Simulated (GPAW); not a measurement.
# HgTe (Fm-3m) in GPAW: settings compared, part 2 of 2

GPAW 26.7.0.

**3. Band structure, optPBE-vdW, spin-orbit coupling, no magnetisation (atoms moved at random, drawn with an rms of 0.1 Å)**

The input, run.py:

```python
import numpy as np
from ase import Atoms
from ase.dft.bandgap import bandgap
from ase.io import write
from gpaw import GPAW, PW
from gpaw.spinorbit import soc_eigenstates

atoms = Atoms(['Hg', 'Te'],
              cell=[[0.0, 3.18, 3.18],
                    [3.18, 0.0, 3.18],
                    [3.18, 3.18, 0.0]],
              scaled_positions=[[-0.024289, -0.003443, 0.001641],
                                [0.499128, 0.509993, 0.487014]],
              pbc=True)

calc = GPAW(mode=PW(600),
            xc={'name': 'optPBE-vdW', 'backend': 'libvdwxc'},
            kpts={'size': (5, 5, 5), 'gamma': True},
            occupations={'name': 'fermi-dirac', 'width': 0.05},
            nbands=18,
            convergence={'density': 1e-05, 'energy': 1e-05},
            maxiter=150,
            txt='gpaw.txt')
atoms.calc = calc
energy = atoms.get_potential_energy()
forces = atoms.get_forces()
calc.write('gs.gpw')
write('result.traj', atoms)
print(f'Energy: {energy:.6f} eV')
print('Forces (eV/A):')
print(forces.round(4))
print('Fermi level:', round(calc.get_fermi_level(), 4), 'eV')
print(f'Gap: {bandgap(calc)[0]:.4f} eV, direct: {bandgap(calc, direct=True)[0]:.4f} eV')

path = atoms.cell.bandpath('GXWKGLUWLK,UX', npoints=60, eps=1e-4)
bs_calc = calc.fixed_density(kpts=path, symmetry='off', nbands=31,
                             convergence={'bands': 'CBM+6.0', 'eigenstates': 1e-6}, txt='bands.txt')
bs = bs_calc.band_structure()
bs.write('bs.json')
print(f'Gap on the path: {bandgap(bs_calc)[0]:.4f} eV')

soc = soc_eigenstates(bs_calc, theta=54.7, phi=45)
np.savetxt('soc_bands.dat', soc.eigenvalues(), fmt='%.4f')
mesh = soc_eigenstates('gs.gpw', theta=54.7, phi=45)
np.savetxt('soc_mesh.dat', mesh.eigenvalues(), fmt='%.4f')
print('Fermi level with spin-orbit coupling:', round(mesh.fermi_level, 4), 'eV')
```

Potentials or basis: GPAW PAW data sets (gpaw-data 1.2.1), pw.

The run is started by

```sh
$ OMP_NUM_THREADS=1 python run.py
```

gpaw.txt:

```text
__  _  _
 | _ |_)|_||  |
 |__||  | ||/\| - 26.7.0

Input parameters:
  mode=PW(ecut=600.0),
  convergence={'density': 1e-05, 'energy': 1e-05},
  kpts=MonkhorstPack(size=(5, 5, 5), gamma=True),
  maxiter=150,
  nbands=18,
  occupations=Occupations(name='fermi-dirac', width=0.05),
  xc=XC(name='optPBE-vdW', backend='libvdwxc')

Diagonalizing LCAO Hamiltonian
Converting LCAO to pw mode

                 Te

       Hg

Atoms  # Å, Bohr magnetons
|   | symbol |         x |         y |         z |    initial magnetic moments |
|---|--------|-----------|-----------|-----------|-----------------------------|
| 0 |     Hg | -0.005730 | -0.072021 | -0.088188 | ( 0.0000,  0.0000,  0.0000) |
| 1 |     Te |  3.170482 |  3.135932 |  3.209005 | ( 0.0000,  0.0000,  0.0000) |

Unit cell  # Å
| periodic |        x |        y |        z |  lengths |    angles |
|----------|----------|----------|----------|----------|-----------|
|      yes | 0.000000 | 3.180000 | 3.180000 | 4.497199 | 60.000000 |
|      yes | 3.180000 | 0.000000 | 3.180000 | 4.497199 | 60.000000 |
|      yes | 3.180000 | 3.180000 | 0.000000 | 4.497199 | 60.000000 |

Number of symmetries: 1
Symmetry operations  # r_c * U_cc + t_c -> r_c
|   | kind |            matrix            |
|---|------|------------------------------|
| 0 |  E   |  1, 0, 0,  0, 1, 0,  0, 0, 1 |

BZ-sampling:
  Number of BZ points: 125
  Number of IBZ points: 63

  Monkhorst-Pack size: [5, 5, 5]
  Monkhorst-Pack shift: [0, 0, 0]

K-points  # in reciprocal-cell coordinates
|     |                                coordinates |     weight |
|-----|--------------------------------------------|------------|
|   0 | (  0.00000000,   0.00000000,   0.00000000) | 0.00800000 |
|   1 | (  0.00000000,   0.00000000,   0.20000000) | 0.01600000 |
|   2 | (  0.00000000,   0.00000000,   0.40000000) | 0.01600000 |
|   3 | (  0.00000000,   0.20000000,  -0.40000000) | 0.01600000 |
|   4 | (  0.00000000,   0.20000000,  -0.20000000) | 0.01600000 |
|   5 | (  0.00000000,   0.20000000,   0.00000000) | 0.01600000 |
|   6 | (  0.00000000,   0.20000000,   0.20000000) | 0.01600000 |
|   7 | (  0.00000000,   0.20000000,   0.40000000) | 0.01600000 |
|   8 | (  0.00000000,   0.40000000,  -0.40000000) | 0.01600000 |
|   9 | (  0.00000000,   0.40000000,  -0.20000000) | 0.01600000 |
| ... |                                            |            |
|  62 | (  0.40000000,   0.40000000,   0.40000000) | 0.01600000 |

Plane wave coefficients: 2156
Cutoff: 600.0 eV

Spin-components: 1 (collinear spins)
Bands:           18
Projectors:      11
Spin-degeneracy: 2
Datatype:        complex128

Density:
  Valence electrons: 24.0
  Components: 1
  Grid points: [27 27 27]
  Charge: 0.0  # |e|

Potential:
  Grid points: [27 27 27]

species:
  Hg:
    name:    Mercury
    Z:       80.0
    valence: 18
    core:    62
    charge:  0.0  # [|e|]
    compensation charges:
      type: gauss
      rc: 0.41  # [Å]
      lmax: 2
    cutoffs:
      filter: 2.17  # [Å]
      core: 2.06  # [Å]
    projectors
    | kind |    occ | energy [eV] | rcut [Å] |
    |------|--------|-------------|----------|
    |   6s |  2.000 |      -6.783 |    1.307 |
    |   5p |  6.000 |     -66.572 |    1.291 |
    |   6p |  0.000 |      -1.056 |    1.291 |
    |   5d | 10.000 |      -9.891 |    1.302 |
    |    s |        |      20.429 |    1.307 |
    |    d |        |      17.320 |    1.302 |

    Using partial waves for Hg as LCAO basis

  Te:
    name:    Tellurium
    Z:       52.0
    valence: 6
    core:    46
    charge:  0.0  # [|e|]
    compensation charges:
      type: gauss
      rc: 0.36  # [Å]
      lmax: 2
    cutoffs:
      filter: 2.09  # [Å]
      core: 3.17  # [Å]
    projectors
    | kind |    occ | energy [eV] | rcut [Å] |
    |------|--------|-------------|----------|
    |   5s |  2.000 |     -15.089 |    1.180 |
    |   5p |  4.000 |      -5.955 |    1.196 |
    |    s |        |      12.123 |    1.180 |
    |    p |        |      21.256 |    1.196 |
    |    d |        |       0.000 |    1.238 |

    Using partial waves for Te as LCAO basis

Reference energy: -717946.462161  # eV

eigensolver:
  PPCG
  Converge bands: occupied
  niter=2

density mixing:
  MSR1-Mixer
  Pratt-step length: 0.05
  Maximum mixing coefficient: 0.75
  Old densities: 10
  SVD Regularization: 0.005
  Good broyden scale: 1.0
  Trust region scale: 1.0
  Backstep threshold: 4.0
  History deletion threshold: 6.0
  Fourier metric: weight=20.0, sigma=0.015

occupation numbers:
  Fermi-Dirac:
    width: 0.0500  # eV

poisson solver:
  ecut: 4800.0  # eV

xc functional:
  name: vdW-optPBE with libvdwxc
  Mode: serial
  Semilocal: GGA_X_OPTPBE_VDW+LDA_C_PW with 2 nearest neighbor stencil
  Corresponding non-local functional: vdW-DF
  Local blocksize: 54 x 54 x 54
  PAW datasets: PBE

convergence criteria:
- Maximum integral of absolute [dens]ity change: 1e-05 electrons / valence electron
- Maximum [total energy] change in last 3 cyles: 1e-05 eV / valence electron
- Maximum integral of absolute [eigenst]ate change: 4e-08 eV^2 / valence electron
maximum number of iterations: 150

SCF iterations
|iter     | |      energy | eigst |  dens |
|---------|-|-------------|-------|-------|
|iter:   1| |  -52.635577 | -0.22 |       |
|iter:   2| |  -52.609960 | -2.16 | -1.46 |
|iter:   3| |  -52.585646 | -2.01 | -1.50 |
|iter:   4| |  -52.599920 | -2.79 | -2.02 |
|iter:   5| |  -52.601457 | -3.75 | -2.61 |
|iter:   6| |  -52.601482 | -5.39 | -3.39 |
|iter:   7| |  -52.601481c| -6.60 | -3.99 |
|iter:   8| |  -52.601481c| -7.80c| -4.78 |
|iter:   9| |  -52.601481c| -7.62c| -5.26c|

Converged in 9 steps
Energy contributions relative to reference atoms: (reference = -717946.462161)

Energy contributions:
  Kinetic:          27.371421
  Coulomb:         -23.179103
  Zero:             -2.302623
  External:          0.000000
  Xc:              -54.484888
  Entropy:          -0.012578
  Spinorbit:         0.000000
  ----------------------------
  Free energy:     -52.607770
  Extrapolated:    -52.601481

dipole moment: (-0.084487, -0.967505, 20.711974)  # |e|*Ang

Fermi level: 4.607
Eigenvalues  # (at kpt = [0.000, 0.000, 0.000])
| band index |      eig [eV] | occ [0-2] |
|------------|---------------|-----------|
|          0 |       -58.484 |     2.000 |
|        ... |               |           |
|          5 |        -1.936 |     2.000 |
|          6 |        -1.899 |     2.000 |
|          7 |        -1.899 |     2.000 |
|          8 |        -1.891 |     2.000 |
|          9 |         3.356 |     2.000 |
|         10 |         4.033 |     2.000 |
|         11 |         4.037 |     2.000 |
|         12 |         4.050 |     2.000 |
|         13 |        11.828 |     0.000 |
|         14 |        11.833 |     0.000 |
|         15 |        12.067 |     0.000 |
|         16 |        12.236 |     0.000 |
|         17 |        12.477 |     0.000 |

No gap
No difference between direct/indirect transitions

Forces  # eV/Ang
|        x |        y |        z |
|----------|----------|----------|
| -0.00370 |  0.02746 |  0.12954 |  # Hg   0
|  0.00370 | -0.02746 | -0.12954 |  # Te   1

# Writing to gs.gpw (mode='')
```

Hardware: 1 thread of Arm Neoverse V2, shared host.

What came out:

```yaml
Free_energy: -52.6078 eV
Largest_force: 0.132 eV/Å
Band_gap_along_the_path: none (metal or under the smearing width)
```

Forces in eV/Å, atoms in the order of the input:
```
Hg  -0.004  0.027  0.130
Te   0.004 -0.027 -0.130
```

Levels at the corners of the path, in eV from the Fermi level:
```csv
point,band 21,band 22,band 23,band 24,band 25,band 26,band 27,band 28
Γ,-1.28,-1.28,-0.25,-0.25,-0.25,-0.25,6.11,6.11
X,-2.55,-2.55,-2.17,-2.17,-1.50,-1.50,5.01,5.01
W,-2.87,-2.78,-2.65,-2.63,1.37,1.44,4.62,4.62
K,-3.10,-3.03,-1.31,-1.29,0.11,0.14,5.36,5.40
Γ,-1.28,-1.28,-0.25,-0.25,-0.25,-0.25,6.11,6.11
L,-0.27,-0.27,0.30,0.30,2.59,2.59,3.15,3.15
U,-3.09,-3.07,-1.32,-1.25,0.08,0.16,5.29,5.42
W,-2.87,-2.78,-2.65,-2.63,1.37,1.44,4.62,4.62
L,-0.27,-0.27,0.30,0.30,2.59,2.59,3.15,3.15
K,-3.10,-3.03,-1.31,-1.29,0.11,0.14,5.36,5.40
U,-3.09,-3.07,-1.32,-1.25,0.08,0.16,5.29,5.42
X,-2.55,-2.55,-2.17,-2.17,-1.50,-1.50,5.01,5.01
```

Caveat: the k mesh is coarse; spin-orbit coupling was added after a scalar SCF, so levels and gaps hold it while energy, forces, pressure and moments don't; this program's spin-orbit splittings come out too wide for heavy elements; the PAW data sets were made with another functional, which shifts forces and pressure a little.

**4. Equation of state, PBEint**

The input, run.py:

```python
from ase.eos import EquationOfState
from ase.io import Trajectory, read
from ase.units import GPa
from gpaw import GPAW, PW, setup_paths

setup_paths.insert(0, '.')

atoms = read('POSCAR')

traj = Trajectory('eos.traj', 'w')
volumes, energies = [], []
for x in [0.94, 0.96, 0.98, 1.0, 1.02, 1.04, 1.06]:
    a = atoms.copy()
    a.set_cell(atoms.cell * x**(1 / 3), scale_atoms=True)
    calc = GPAW(mode=PW(600),
                xc='GGA_X_PBEINT+GGA_C_PBEINT',
                kpts={'size': (7, 7, 7), 'gamma': True},
                occupations={'name': 'fermi-dirac', 'width': 0.05},
                nbands=18,
                convergence={'density': 1e-05, 'energy': 1e-05},
                maxiter=150,
                txt=f'eos-{x:.2f}.txt')
    a.calc = calc
    energies.append(a.get_potential_energy(force_consistent=True))
    volumes.append(a.get_volume())
    p = -a.get_stress()[:3].mean() / GPa
    calc.write(f'eos-{x:.2f}.gpw')
    traj.write(a)
    print(f'{x:.2f} {volumes[-1]:10.4f} A^3 {energies[-1]:14.6f} eV {p:9.3f} GPa', flush=True)

v0, e0, B = EquationOfState(volumes, energies, eos='birchmurnaghan').fit()
print(f'V0 = {v0:.4f} A^3, E0 = {e0:.6f} eV, B0 = {B / GPa:.2f} GPa')
```

The input, POSCAR:

```
HgTe
1.0
    0.0000000000      3.1800000000      3.1800000000
    3.1800000000      0.0000000000      3.1800000000
    3.1800000000      3.1800000000      0.0000000000
Hg Te
1 1
Direct
    0.0000000000      0.0000000000      0.0000000000
    0.5000000000      0.5000000000      0.5000000000
```

Potentials or basis: PAW data sets generated in the run's folder for this functional, pw.

The run is started by

```sh
$ gpaw-setup -f GGA_X_PBEINT+GGA_C_PBEINT Hg Te
$ OMP_NUM_THREADS=1 python run.py
```

Hardware: 1 thread of Arm Neoverse V2, shared host.

The run converged. Its results:

* Equilibrium volume: 27.37 Å³/atom (rough: see the caveat)
* Bulk modulus: 55 GPa (rough)

Energy against volume, from the lowest point:
```csv
volume (Å³/atom),energy (meV/atom)
30.228,0.00
30.871,18.08
31.514,38.36
32.157,60.57
32.801,84.41
33.444,109.61
34.087,135.92
```

Caveat: the minimum lies near or beyond the end of the volumes run.

**5. The reference run**

An earlier run on the cell as given: functional PBE; potentials or basis GPAW PAW data sets (gpaw-data 1.2.1); cutoff 600 eV; basis pw; k mesh 7 × 7 × 7; occupations fermi-dirac, width 0.05 eV; no spin polarisation.

* Pressure: -3.8 GPa
* Band gap on the k mesh: none (metal or under the smearing width)

**6. Overview**

| task | level | potentials or basis | spin | cell | k mesh | cutoff (eV) | k mesh for the DOS | dos width | data set | band path | band points | grid spacing | gap on the mesh (eV) |
| --- | --- | --- | --- | --- | --- | --- | --- | --- | --- | --- | --- | --- | --- |
| density of states | mBEEF | GPAW PAW data sets (gpaw-data 1.2.1), other valence, fd | off | as given | 5 × 5 × 5 | - | 7 × 7 × 7 | 0.1 eV | Te 16 | - | - | 0.15 Å | none |
| band structure | optPBE-vdW | GPAW PAW data sets (gpaw-data 1.2.1), pw | SOC, no magnetisation | atoms moved at random, drawn with an rms of 0.1 Å | 5 × 5 × 5 | 600 | - | - | - | GXWKGLUWLK,UX | 60 | - | - |
| equation of state | PBEint | PAW data sets generated in the run's folder for this functional, pw | off | as given | 7 × 7 × 7 | 600 | - | - | - | - | - | - | - |
| single point | PBE | GPAW PAW data sets (gpaw-data 1.2.1), pw | off | as given | 7 × 7 × 7 | 600 | - | - | - | - | - | - | none |

Alike in all rows: smearing fermi-dirac 0.05 eV.

Caveats: the PAW data sets were made with another functional, which shifts forces and pressure a little (some runs); the real-space grid adds noise to forces (some runs); this data set isn't filtered on real-space grids, so forces and energies are noisy (some runs); spin-orbit coupling was added after a scalar SCF, so levels and gaps hold it while energy, forces, pressure and moments don't (some runs); this program's spin-orbit splittings come out too wide for heavy elements (some runs); the minimum lies near or beyond the end of the volumes run (some runs).

Absolute energies hang on the potentials; compare differences alone.
